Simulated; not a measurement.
**KF (Fm-3m): G0W0 against its settings**

KF (started from an entry of an open crystallographic database), relaxed with r2SCAN; one-shot G0W0 without spin-orbit coupling. Calculated for a static, non-magnetic cell.

Space group Fm-3m (No. 225). a = 5.318 Å, b = 5.318 Å, c = 5.318 Å, α = 90.00°, β = 90.00°, γ = 90.00°
```json
{"atom": "K", "site": "4a", "symmetry": "m-3m", "x": "0.0000", "y": "0.0000", "z": "0.0000"}
{"atom": "F", "site": "4b", "symmetry": "m-3m", "x": "0.5000", "y": "0.0000", "z": "0.0000"}
```

Gaps are read over the mesh points alone. G0W0 values are finite-basis, finite-mesh values.
```tsv
start	potentials	frequency model	mesh	empty bands	screening cutoff (eV)	Kohn-Sham gap (eV)	G0W0 gap (eV)	rough cost
PBE	PAW	contour deformation	4×4×4	61	80	6.26	9.62	5 core-seconds
PBE	PAW	contour deformation	4×4×4	141	140	6.26	9.69	16 core-seconds
PBE	PAW	contour deformation	4×4×4	259	210	6.26	9.81	60 core-seconds
HSE06	PAW	contour deformation	4×4×4	141	140	8.26	10.59	50 core-seconds
LDA	PAW	contour deformation	4×4×4	141	140	5.88	9.69	16 core-seconds
r2SCAN	PAW	contour deformation	4×4×4	141	140	6.91	9.99	19 core-seconds
PBE	PAW	Godby-Needs pole	4×4×4	141	140	6.26	9.71	20 core-seconds
PBE	PAW	contour deformation	6×6×6	61	80	6.26	9.60	29 core-seconds
PBE	norm-conserving	contour deformation	4×4×4	141	140	6.25	9.67	40 core-seconds
```

Over the mesh points the PBE gap of 6.26 eV becomes a quasiparticle gap of 9.81 eV (direct at Γ), a change of +3.55 eV. Renormalisation factors Z lie between 0.78 and 0.89.

Raising bands and cutoff together moves the gap by +0.07 eV (80 to 140 eV), then +0.12 eV (140 to 210 eV); the last step is still large, so the basis limit isn't reached. Starting from HSE06 (8.26 eV against PBE's 6.26 eV) gives 10.59 eV, +0.90 eV from G0W0@PBE at the same screening cutoff. Starting from LDA (5.88 eV against PBE's 6.26 eV) gives 9.69 eV, 0.00 eV from G0W0@PBE at the same screening cutoff. Starting from r2SCAN (6.91 eV against PBE's 6.26 eV) gives 9.99 eV, +0.30 eV from G0W0@PBE at the same screening cutoff. The Godby-Needs plasmon pole differs from contour deformation by +0.02 eV. A 6×6×6 mesh in place of 4×4×4 changes the opening over PBE by -0.01 eV (the gap on the mesh by -0.02 eV). Norm-conserving potentials (wave cutoff 1320 eV against 420 eV) shift the quasiparticle gap by -0.02 eV and the PBE gap by -0.01 eV. r2SCAN runs take a wave cutoff of 500 eV.

Hardware for the timed runs behind this: 2 threads of Arm Neoverse V2. The hosts were shared, and the program was a development build.
